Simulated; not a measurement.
Bicrystals of relaxed bulk ZrRu (Pm-3m, 17.48 Å³/atom, gap on the mesh 0.00 eV): one grain is mirrored in the boundary plane and shifted (fractions of the plane's cell), where said the two species change places in it, close atoms are joined, tilt boundaries are opened by 0.15 Å, then atoms and the cell's height are relaxed. Energies are the mean of the cell's two boundaries over the bulk on a matched mesh; other shifts may lie lower.

Level of theory: DFT PBE, scalar-relativistic, plane waves, PAW.

Cutoff 420 eV, Gaussian smearing of 0.10 eV, energies at zero smearing, symmetry of each start kept, no spin polarisation.

| start | atoms | k mesh | boundary energy (mJ/m²) | excess width (Å) | gap on the mesh (eV) |
| --- | --- | --- | --- | --- | --- |
| Σ3 (211), mirror on a plane, shift [0, 0] | 24 | 8×6×2 | 809 | 0.16 | 0 |
| Σ3 (211), mirror between planes, shift [0.5, 0] | 24 | 8×6×2 | 1431 | 0.13 | 0 |

Small energy differences in metals hang on the k mesh (about 10 mJ/m² or 1 to 2 meV/atom on the mesh of the relaxation).

Cost: 2 runs of about 32 core-minutes in all, on AMD EPYC 9R45 (Zen 5) (shared hosts).